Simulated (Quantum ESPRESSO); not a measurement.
# PtSeS (P3m1) in Quantum ESPRESSO: reference runs

How does PtSeS come out in PBE? The cell is run as given.

Program: Quantum ESPRESSO 7.5. These are calculated values, not measurements. Logs are shortened: lines on timing, memory, paths and dates and some standing lists are left out, and cuts for length are marked.

## (1) The crystal as given

It takes space group P3m1 (No. 156, trigonal). The conventional cell has a = 3.682 Å, b = 3.682 Å, c = 5.426 Å, α = 90.00°, β = 90.00°, γ = 120.00°. Pt (site symmetry 3m) is surrounded by 3 S at 2.44 Å and 3 Se at 2.51 Å. Se (site symmetry 3m) has 3 Pt at 2.51 Å as nearest neighbours. S (site symmetry 3m) has 3 Pt at 2.44 Å as nearest neighbours.

The cell comes from a database or a generator and needn't be the stable form of this composition.

## (2) Single point, PBE

pw.in

```
&CONTROL
  calculation = 'scf'
  prefix = 'pwscf'
  outdir = './tmp'
  pseudo_dir = './pseudo'
  tprnfor = .true.
  tstress = .true.
  disk_io = 'low'
/
&SYSTEM
  ibrav = 0
  celldm(1) = 8
  nat = 3
  ntyp = 3
  ecutwfc = 55
  ecutrho = 440
  nbnd = 21
  occupations = 'smearing'
  smearing = 'fd'
  degauss = 0.00367493
/
&ELECTRONS
  conv_thr = 6d-10
  electron_maxstep = 120
  mixing_beta = 0.5
/
ATOMIC_SPECIES
Pt   195.0840 pt_pbe_v1.4.uspp.F.UPF
Se    78.9710 Se_pbe_v1.uspp.F.UPF
S     32.0600 s_pbe_v1.4.uspp.F.UPF
CELL_PARAMETERS alat
  0.8698606355128   0.0000000000000   0.0000000000000
 -0.4349303177564   0.7533214081201   0.0000000000000
  0.0000000000000   0.0000000000000   1.2817965060183
ATOMIC_POSITIONS crystal
Pt     0.3333333333    0.6666666667    0.0080690000
Se     0.0000000000    0.0000000000    0.7616700000
S      0.6666666667    0.3333333333    0.2302610000
K_POINTS automatic
8 8 5 0 0 0
```

pp_density.in

```
&INPUTPP
  prefix = 'pwscf'
  outdir = './tmp'
  filplot = 'density.dat'
  plot_num = 0
/
&PLOT
  nfile = 1
  filepp(1) = 'density.dat'
  iflag = 3
  output_format = 6
  fileout = 'density.cube'
/
```

pp_potential.in

```
&INPUTPP
  prefix = 'pwscf'
  outdir = './tmp'
  filplot = 'potential.dat'
  plot_num = 11
/
&PLOT
  nfile = 1
  filepp(1) = 'potential.dat'
  iflag = 3
  output_format = 6
  fileout = 'potential.cube'
/
```

Potentials or basis: SSSP 1.3 efficiency PBE.

Run with:

```console
OMP_NUM_THREADS=1 mpirun -n 2 pw.x -nk 2 -in pw.in > pw.out
OMP_NUM_THREADS=1 mpirun -n 1 pp.x -in pp_density.in > pp_density.out
OMP_NUM_THREADS=1 mpirun -n 1 pp.x -in pp_potential.in > pp_potential.out
```

pw.out:

```text
This program is part of the open-source Quantum ESPRESSO suite
     for quantum simulation of materials; please cite
[... 13 lines left out ...]
     --------------------
     sticks:   dense  smooth     PW     G-vecs:    dense   smooth      PW
     Sum        1483     745    211                67191    23773    3753

     Using Slab Decomposition

     bravais-lattice index     =            0
     lattice parameter (alat)  =       8.0000  a.u.
     unit-cell volume          =     430.0501 (a.u.)^3
     number of atoms/cell      =            3
     number of atomic types    =            3
     number of electrons       =        28.00
     number of Kohn-Sham states=           21
     kinetic-energy cutoff     =      55.0000  Ry
     charge density cutoff     =     440.0000  Ry
     scf convergence threshold =      6.0E-10
     mixing beta               =       0.5000
     number of iterations used =            8  plain     mixing
     Exchange-correlation=  SLA  PW   PBX  PBC
                           (   1   4   3   4   0   0   0)

     celldm(1)=   8.000000  celldm(2)=   0.000000  celldm(3)=   0.000000
     celldm(4)=   0.000000  celldm(5)=   0.000000  celldm(6)=   0.000000

     crystal axes: (cart. coord. in units of alat)
               a(1) = (   0.869861   0.000000   0.000000 )
               a(2) = (  -0.434930   0.753321   0.000000 )
               a(3) = (   0.000000   0.000000   1.281797 )

     reciprocal axes: (cart. coord. in units 2 pi/alat)
               b(1) = (  1.149609  0.663727 -0.000000 )
               b(2) = (  0.000000  1.327455  0.000000 )
               b(3) = (  0.000000 -0.000000  0.780155 )

     PseudoPot. # 1 for Pt read from file:
     pt_pbe_v1.4.uspp.F.UPF
     Pseudo is Ultrasoft + core correction, Zval = 16.0
     Generated by new atomic code, or converted to UPF format
     Using radial grid of  985 points,  6 beta functions with:
                l(1) =   0
                l(2) =   0
                l(3) =   1
                l(4) =   1
                l(5) =   2
                l(6) =   2
     Q(r) pseudized with  8 coefficients,  rinner =    1.300   1.300   1.300
                                                       1.300   1.300

     PseudoPot. # 2 for Se read from file:
     Se_pbe_v1.uspp.F.UPF
     Pseudo is Ultrasoft + core correction, Zval =  6.0
     Generated by new atomic code, or converted to UPF format
     Using radial grid of  877 points,  6 beta functions with:
                l(1) =   0
                l(2) =   0
                l(3) =   1
                l(4) =   1
                l(5) =   2
                l(6) =   2
     Q(r) pseudized with  8 coefficients,  rinner =    1.300   1.300   1.300
                                                       1.300   1.300

     PseudoPot. # 3 for S  read from file:
     s_pbe_v1.4.uspp.F.UPF
     Pseudo is Ultrasoft + core correction, Zval =  6.0
     Generated by new atomic code, or converted to UPF format
     Using radial grid of  907 points,  6 beta functions with:
                l(1) =   0
                l(2) =   0
                l(3) =   1
                l(4) =   1
                l(5) =   2
                l(6) =   2
     Q(r) pseudized with  8 coefficients,  rinner =    1.300   1.300   1.300
                                                       1.300   1.300

     atomic species   valence    mass     pseudopotential
     Pt               16.00   195.08400     Pt( 1.00)
     Se                6.00    78.97100     Se( 1.00)
     S                 6.00    32.06000     S ( 1.00)

      6 Sym. Ops. (no inversion) found

   Cartesian axes

     site n.     atom                  positions (alat units)
         1        Pt     tau(   1) = (  -0.0000000   0.5022143   0.0103428  )
         2        Se     tau(   2) = (   0.0000000   0.0000000   0.9763059  )
         3        S      tau(   3) = (   0.4349303   0.2511071   0.2951477  )

     number of k points=    40  Fermi-Dirac smearing, width (Ry)=  0.0037
                       cart. coord. in units 2pi/alat
        k(    1) = (   0.0000000   0.0000000   0.0000000), wk =   0.0062500
        k(    2) = (   0.0000000   0.0000000   0.1560310), wk =   0.0125000
        k(    3) = (   0.0000000   0.0000000   0.3120620), wk =   0.0125000
        k(    4) = (   0.0000000   0.1659318   0.0000000), wk =   0.0375000
        k(    5) = (   0.0000000   0.1659318   0.1560310), wk =   0.0375000
        k(    6) = (   0.0000000   0.1659318   0.3120620), wk =   0.0375000
[... 32 lines left out ...]
        k(   39) = (  -0.1437012  -0.5807614   0.1560310), wk =   0.0750000
        k(   40) = (  -0.1437012  -0.5807614   0.3120620), wk =   0.0750000

     Dense  grid:    67191 G-vectors     FFT dimensions: (  48,  48,  72)

     Smooth grid:    23773 G-vectors     FFT dimensions: (  36,  36,  50)

     Initial potential from superposition of free atoms

     starting charge      27.4999, renormalised to      28.0000

     negative rho (up, down):  1.868E-01 0.000E+00
     Starting wfcs are   20 randomized atomic wfcs +    1 random wfcs

     Self-consistent Calculation

     iteration #  1     ecut=    55.00 Ry     beta= 0.50
     Davidson diagonalization with overlap
     ethr =  1.00E-02,  avg # of iterations =  5.5

     negative rho (up, down):  1.729E-01 0.000E+00

     total energy              =    -277.38879439 Ry
     estimated scf accuracy    <       2.26135224 Ry

     iteration #  2     ecut=    55.00 Ry     beta= 0.50
     Davidson diagonalization with overlap
     ethr =  8.08E-03,  avg # of iterations =  2.0

     negative rho (up, down):  1.772E-01 0.000E+00

     total energy              =    -278.05938385 Ry
     estimated scf accuracy    <       3.17580700 Ry

     iteration #  3     ecut=    55.00 Ry     beta= 0.50
     Davidson diagonalization with overlap
     ethr =  8.08E-03,  avg # of iterations =  1.6

     negative rho (up, down):  1.761E-01 0.000E+00

     total energy              =    -278.46756488 Ry
     estimated scf accuracy    <       0.03010732 Ry

     iteration #  4     ecut=    55.00 Ry     beta= 0.50
     Davidson diagonalization with overlap
     ethr =  1.08E-04,  avg # of iterations =  4.2
[... 46 lines left out ...]
     negative rho (up, down):  1.756E-01 0.000E+00

     total energy              =    -278.47670730 Ry
     estimated scf accuracy    <          9.7E-09 Ry

     iteration # 10     ecut=    55.00 Ry     beta= 0.50
     Davidson diagonalization with overlap
     ethr =  3.46E-11,  avg # of iterations =  4.3

     negative rho (up, down):  1.756E-01 0.000E+00

     total energy              =    -278.47670730 Ry
     estimated scf accuracy    <          1.5E-09 Ry

     iteration # 11     ecut=    55.00 Ry     beta= 0.50
     Davidson diagonalization with overlap
     ethr =  5.19E-12,  avg # of iterations =  3.2

     negative rho (up, down):  1.756E-01 0.000E+00

     End of self-consistent calculation

          k = 0.0000 0.0000 0.0000 (  2983 PWs)   bands (ev):

   -44.2075 -44.2075 -44.1277  -5.5526  -3.1886   2.9385   3.3021   3.3021
     5.7471   5.7471   7.1977   8.4012   8.4012   9.2560  11.2653  11.2653
    13.6635  13.9970  17.0986  17.0986  20.5916

          k = 0.0000 0.0000 0.1560 (  2958 PWs)   bands (ev):

   -44.2075 -44.2075 -44.1277  -5.4731  -3.3677   3.2695   3.3089   3.3089
     5.7426   5.7426   7.1551   8.3342   8.3342   8.7151  11.3984  11.3984
    13.9768  14.4769  17.0076  17.0076  19.7918

          k = 0.0000 0.0000 0.3121 (  2964 PWs)   bands (ev):

   -44.2075 -44.2075 -44.1277  -5.3171  -3.6720   3.3198   3.3198   3.9030
     5.7356   5.7356   6.9563   7.9905   8.2327   8.2327  11.6167  11.6167
    14.4028  15.3736  16.8342  16.8342  18.6274

          k = 0.0000 0.1659 0.0000 (  2958 PWs)   bands (ev):

   -44.2094 -44.2080 -44.1274  -5.3814  -3.2385   3.1093   3.4030   3.4092
     5.4801   5.6265   6.8318   8.1141   8.3613   9.1921  10.7079  11.1685
    14.4322  14.9039  16.6213  17.6471  19.4907

          k = 0.0000 0.1659 0.1560 (  2955 PWs)   bands (ev):

   -44.2094 -44.2080 -44.1274  -5.3051  -3.3927   3.1506   3.4026   3.6371
     5.4449   5.6304   6.8156   7.8958   8.4355   9.1485  10.7474  11.0157
    14.6024  14.9804  16.7852  17.8508  18.6767
[... 165 lines left out ...]
   -44.2140 -44.2091 -44.1268  -4.8360  -3.4950   3.4190   3.6748   3.8909
     4.7222   5.4489   6.4438   7.6740   7.9125   7.9521  10.8153  11.3159
    14.7817  15.9281  17.1161  18.0913  18.4959

          k = 0.0000-0.3319 0.3121 (  2955 PWs)   bands (ev):

   -44.2140 -44.2091 -44.1268  -4.6993  -3.6850   3.2169   3.6585   4.0550
     4.8892   5.4559   6.4712   7.7371   8.0659   8.1430  10.3409  11.0741
    14.5545  15.9369  17.1500  18.4965  18.6741

          k = 0.0000-0.4978 0.1560 (  2961 PWs)   bands (ev):

   -44.2186 -44.2103 -44.1262  -4.2495  -3.6172   2.9899   3.8314   4.2128
     4.7272   5.6832   6.3532   6.7129   7.2729   7.3192  11.1826  11.3381
    13.8833  15.6975  17.4509  18.0499  18.4836

          k = 0.0000-0.4978 0.3121 (  2965 PWs)   bands (ev):

   -44.2186 -44.2103 -44.1262  -4.1820  -3.6742   2.8337   3.7877   3.8987
     5.0025   5.7261   6.4798   6.6583   7.4104   7.8271  10.9652  10.9779
    13.8619  15.2588  17.0680  18.6756  19.0824

          k =-0.1437-0.4148 0.1560 (  2959 PWs)   bands (ev):

   -44.2166 -44.2106 -44.1263  -4.4590  -3.5500   3.4361   3.6840   3.9887
     4.7541   5.0862   6.3764   7.0584   7.4944   8.1373  10.6690  11.0116
    14.7403  16.2217  17.1566  17.9201  18.3673

          k =-0.1437-0.4148 0.3121 (  2974 PWs)   bands (ev):

   -44.2166 -44.2106 -44.1264  -4.3471  -3.6769   3.2372   3.5186   4.0616
     4.9756   5.1459   6.4245   7.2443   7.7904   7.9689  10.3951  10.8901
    14.7615  15.8607  17.6100  17.9867  18.4707

          k =-0.1437-0.5808 0.1560 (  2965 PWs)   bands (ev):

   -44.2195 -44.2118 -44.1259  -3.9973  -3.6264   2.7437   3.7621   4.5741
     4.7571   5.3907   6.2528   6.4259   7.0953   7.6281  10.6959  11.0211
    14.1847  16.0187  17.2186  18.0084  18.7584

          k =-0.1437-0.5808 0.3121 (  2966 PWs)   bands (ev):

   -44.2195 -44.2118 -44.1259  -3.9927  -3.6092   2.6452   3.6801   4.3615
     4.8699   5.4630   6.2858   6.4248   7.3580   7.6395  10.6504  11.2778
    14.2165  15.4785  17.1850  18.1915  18.8024

     the Fermi energy is     9.4918 ev

!    total energy              =    -278.47670730 Ry
     estimated scf accuracy    <          1.4E-10 Ry
     smearing contrib. (-TS)   =      -0.00001075 Ry
     internal energy E=F+TS    =    -278.47669655 Ry

     The total energy is F=E-TS. E is the sum of the following terms:
     one-electron contribution =    -108.12353377 Ry
     hartree contribution      =      67.83970995 Ry
     xc contribution           =     -94.95225931 Ry
     ewald contribution        =    -143.24061342 Ry

     convergence has been achieved in  11 iterations

     negative rho (up, down):  1.756E-01 0.000E+00

     Forces acting on atoms (cartesian axes, Ry/au):

     atom    1 type  1   force =     0.00000000    0.00000000   -0.00125883
     atom    2 type  2   force =     0.00000000    0.00000000    0.00785800
     atom    3 type  3   force =     0.00000000   -0.00000000   -0.00659917

     Total force =     0.010338     Total SCF correction =     0.000013

     Computing stress (Cartesian axis) and pressure

     negative rho (up, down):  1.756E-01 0.000E+00
          total   stress  (Ry/bohr**3)                   (kbar)     P=       -7.59
  -0.00005927   0.00000000   0.00000000           -8.72        0.00        0.00
   0.00000000  -0.00005927   0.00000000            0.00       -8.72        0.00
   0.00000000   0.00000000  -0.00003634            0.00        0.00       -5.35

=------------------------------------------------------------------------------=
   JOB DONE.
=------------------------------------------------------------------------------=
```

Wall time 23 s (2 MPI ranks of AMD EPYC 9R45 (Zen 5), shared host); peak memory 0.4 GiB.

Results:

```yaml
Free_energy: -3788.8686 eV
Pressure: -0.8 GPa
Largest_force: 0.202 eV/Å
Band_gap_on_the_k_mesh: 0.54 eV, indirect (least direct gap 0.84 eV)
```

Forces on the atoms (eV/Å):
```
Pt   0.000  0.000 -0.032
Se   0.000  0.000  0.202
S    0.000  0.000 -0.170
```

Stress tensor (GPa, compression positive):
```
-0.87  0.00  0.00
 0.00 -0.87  0.00
 0.00  0.00 -0.53
```

Caveat: spin-orbit coupling is left out, which moves the levels of the heavy elements; an odd mesh through Γ misses points on the zone boundary, where band edges often lie; this functional lacks dispersion, which binds the layers, so the pressure and a relaxed spacing across them are unreliable.
